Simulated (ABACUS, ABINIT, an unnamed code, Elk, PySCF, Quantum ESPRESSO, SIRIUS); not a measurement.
# Ir: equilibrium volume by level of theory

The structure is cubic, space group Fm-3m (No. 225). The conventional cell has a = 3.831 Å, b = 3.831 Å, c = 3.831 Å, α = 90.00°, β = 90.00°, γ = 90.00°. Ir (site symmetry m-3m) has 12 Ir at 2.71 Å as nearest neighbours.

```tsv
rung	level	program and potentials	cutoff (eV)	k mesh	smearing	task	spin	core time	chip	equilibrium volume (Å³/atom)	miss	notes
GGA	PBEsol	unnamed code, all-electron LAPW, scalar-relativistic	-	12 × 12 × 12	fermi-dirac 0.05	relaxation of cell and atoms	off	7.4 s	AMD EPYC 9R45 Zen 5	14.03	-0.8 %	-
GGA + dispersion	BLYP+D4	unnamed code, all-electron LAPW, scalar-relativistic	-	12 × 12 × 12	fermi-dirac 0.05	relaxation of cell and atoms	off	11 s	AMD EPYC 9R45 Zen 5	14.39	+1.7 %	-
GGA	RPBE	unnamed code, all-electron LAPW, scalar-relativistic	-	12 × 12 × 12	fermi-dirac 0.05	relaxation of cell and atoms	off	12 s	AMD EPYC 9R45 Zen 5	14.65	+3.5 %	-
LDA	LDA	ABINIT, PseudoDojo NC SR LDA v0.4.1 standard	816	9 × 9 × 9	fermi-dirac 0.05	relaxation of cell and atoms	off	-	Arm Neoverse V2	13.79	-2.5 %	17 valence electrons an atom on average
GGA + dispersion	RPBE+D3(BJ)	SIRIUS, PseudoDojo 0.4.1 PBE standard (scalar relativistic)	937	8 × 8 × 8	fermi-dirac 0.05	relaxation of cell and atoms	off	-	Arm Neoverse V1	13.00	-8.1 %	potentials made for PBE; 17 valence electrons an atom on average
GGA	RPBE	SIRIUS, PseudoDojo 0.4.1 PBE standard (scalar relativistic)	937	8 × 8 × 8	fermi-dirac 0.05	relaxation of cell and atoms	off	-	Arm Neoverse V1	(a)	?	potentials made for PBE; 17 valence electrons an atom on average
LDA	LDA	unnamed code, all-electron LAPW, relativistic spinors	-	9 × 9 × 9	fermi-dirac 0.05	relaxation of cell and atoms	SOC, no magnetisation	48 s	AMD EPYC 9R45 Zen 5	13.84	-2.2 %	coarse mesh
GGA + dispersion	PBEsol+D3(zero damping)	Quantum ESPRESSO, GBRV 1.5 PBEsol	612	12 × 12 × 12	fermi-dirac 0.05	relaxation of cell and atoms	off	-	Arm Neoverse V2	13.82	-2.3 %	15 valence electrons an atom on average
non-local van der Waals functional	PBEsol+rVV10	Quantum ESPRESSO, GBRV 1.5 PBEsol	612	12 × 12 × 12	fermi-dirac 0.05	relaxation of cell and atoms	off	-	Arm Neoverse V2	13.79	-2.5 %	15 valence electrons an atom on average
GGA	PBE	ABACUS, PseudoDojo NC SR 0.4.1 PBE standard, plane waves	925	12 × 12 × 12	fermi-dirac 0.05	equation of state	off	-	AMD EPYC 7571	14.46	+2.2 %	-
GGA	RPBE	SIRIUS, all-electron FP-LAPW, apw+lo standard	-	12 × 12 × 12	fermi-dirac 0.05	equation of state	off	-	Intel Xeon Platinum 8259CL Skylake/Cascade Lake	14.65	+3.5 %	-
LDA	LDA	SIRIUS, all-electron FP-LAPW, apw+lo standard	-	12 × 12 × 12	fermi-dirac 0.05	equation of state	off	-	Intel Xeon Platinum 8259CL Skylake/Cascade Lake	13.82	-2.3 %	-
GGA	revPBE	SIRIUS, all-electron FP-LAPW, apw+lo standard	-	12 × 12 × 12	fermi-dirac 0.05	equation of state	off	-	Intel Xeon Platinum 8259CL Skylake/Cascade Lake	14.60	+3.2 %	-
GGA	PBEsol	Elk, all-electron APW+lo, large basis	-	12 × 12 × 12	fermi-dirac 0.05	equation of state	off	-	Arm Neoverse N1	(b)	?	-
LDA	LDA	PySCF, DZVP-MOLOPT-SR/GTH-PBE (potentials made for PBE)	-	4 × 4 × 4	fermi-dirac 0.05	equation of state	off	-	AMD EPYC 7R13 Zen 3	13.50	-4.6 %	coarse mesh; atomic basis; potentials made for PBE
GGA	PBEsol	PySCF, DZVP-MOLOPT-SR/GTH-PBE (potentials made for PBE)	-	4 × 4 × 4	fermi-dirac 0.05	equation of state	off	-	AMD EPYC 7R13 Zen 3	13.65	-3.5 %	coarse mesh; atomic basis; potentials made for PBE
```

Times are single runs on shared hosts, so they are rough; meshes, cutoffs and the tasks' sizes weigh on the time. Smearing widths are in eV. For a metal such meshes aren't converged. Meshes differ between rows, which moves values too. Meshes are those of the run's cell of 1 atom unless a note names another. Relaxations start from the cell shown or near it and stop with a little pressure left. The cell shown, of 14.06 Å³ an atom, is the runs' start and not the measured value. Misses use the values as printed. Runs on faulty files, with rough fits or with known faults for this quantity aren't shown.

Measured: 14.15 Å³/atom at 299.15 K (a printed reference work). The runs are for a static lattice.

Q: Estimate the values left out from the other rows.

A: (a) 14.69 Å³/atom, miss +3.8 %; (b) 14.04 Å³/atom, miss -0.8 %.

Quantum ESPRESSO was version 7.5.
